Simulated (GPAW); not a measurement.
## CrB2: relaxation of cell and atoms with PBEsol+D3

CrB2:

```xyz
3
Lattice="2.9700 0.0000 0.0000 -1.4850 2.5721 0.0000 0.0000 0.0000 3.0700" Properties=species:S:1:pos:R:3 pbc="T T T"
Cr    0.0000    0.0000    0.0000
B     1.4850    0.8574    1.5350
B     0.0000    1.7147    1.5350
```

| Quantity | Value |
| --- | --- |
| Program | GPAW 26.7.0 |
| Task | relaxation of cell and atoms |
| Functional | PBEsol |
| Dispersion | D3 |
| Potentials or basis | PAW data sets generated in the run's folder for this functional |
| Cutoff | 800 eV |
| Basis | pw |
| k mesh | 7 × 7 × 6 |
| Occupations | fermi-dirac, width 0.05 eV |
| Spin | collinear spin, ferromagnetic start |
| Starting moments | [3.0, 0.0, 0.0] μB |
| Maxiter | 150 |
| Optimizer | BFGS |
| Fmax | 0.02 eV/Å |
| Max steps | 60 |
| Convergence | density=1e-05 forces=0.0001 |

```json
{"Relaxed volume": "7.34 Å³/atom", "Relaxed cell": "a = 2.938 Å, b = 2.938 Å, c = 2.947 Å, α = 90.00°, β = 90.00°, γ = 120.00°", "Space group after relaxing (to 0.05 Å)": "P6/mmm (No. 191)", "Energy gained by relaxing": "23.4 meV/atom", "Ionic steps": "8", "Pressure after relaxing": "-0.1 GPa", "Band gap on the k mesh": "none (metal or under the smearing width)", "Net moment": "0.87 μB per cell", "Site moments": "Cr +0.84; B -0.00 μB", "Dispersion energy per atom": "-0.216 eV"}
```

Step by step:
| step | energy change (eV) | largest force (eV/Å) | pressure (GPa) | volume (Å³) |
| --- | --- | --- | --- | --- |
| 1 | 0.0000 | 0.0000 | -14.67 | 23.45 |
| 2 | -0.0200 | 0.0000 | -12.41 | 23.21 |
| 3 | -0.0675 | 0.0000 | 1.50 | 21.98 |
| 4 | -0.0684 | 0.0000 | 0.40 | 22.05 |
| 5 | -0.0696 | 0.0000 | -0.59 | 22.11 |
| 6 | -0.0705 | 0.0000 | -1.11 | 22.12 |
| 7 | -0.0706 | 0.0000 | -0.64 | 22.07 |
| 8 | -0.0703 | 0.0000 | -0.13 | 22.03 |

Final structure:
```yaml
crystal:
  lattice:
    - [2.93767, 0.00000, 0.00000]
    - [-1.46883, 2.54409, 0.00000]
    - [0.00000, 0.00000, 2.94704]
  atoms:
    - { symbol: Cr, position: [0.00000, 0.00000, 0.00000] }
    - { symbol: B, position: [0.66667, 0.33333, 0.50000] }
    - { symbol: B, position: [0.33333, 0.66667, 0.50000] }
```

Levels at points of the mesh, in eV from the Fermi level:
Spin up:
```tsv
k point	band 4	band 5	band 6	band 7	band 8	band 9	band 10	band 11
(0.00, 0.00, 0.00)	-3.90	-2.55	-0.43	-0.43	2.39	2.39	5.09	5.09
(0.00, 0.00, 0.50)	-2.35	-1.76	-1.76	-1.15	-1.15	-0.28	6.40	9.80
```
Spin down:
```tsv
k point	band 4	band 5	band 6	band 7	band 8	band 9
(0.00, 0.00, 0.00)	-3.00	-2.51	0.15	0.15	2.86	2.86
(0.00, 0.00, 0.50)	-1.91	-1.16	-1.16	-1.06	-1.06	0.98
```

Run time: 3.1 min on 1 thread of Intel(R) Xeon(R) Platinum 8375C CPU @ 2.90GHz (Ice Lake) (shared host), peak memory 0.32 GiB.

Caveat: each step starts from the last one's moments, so a moment once lost doesn't come back; the real-space grid changes only in steps as the cell moves; a cell with one magnetic atom can't hold antiferromagnetic order, which such compounds often take; pairwise dispersion overbinds metals, which lowers pressure and volume.
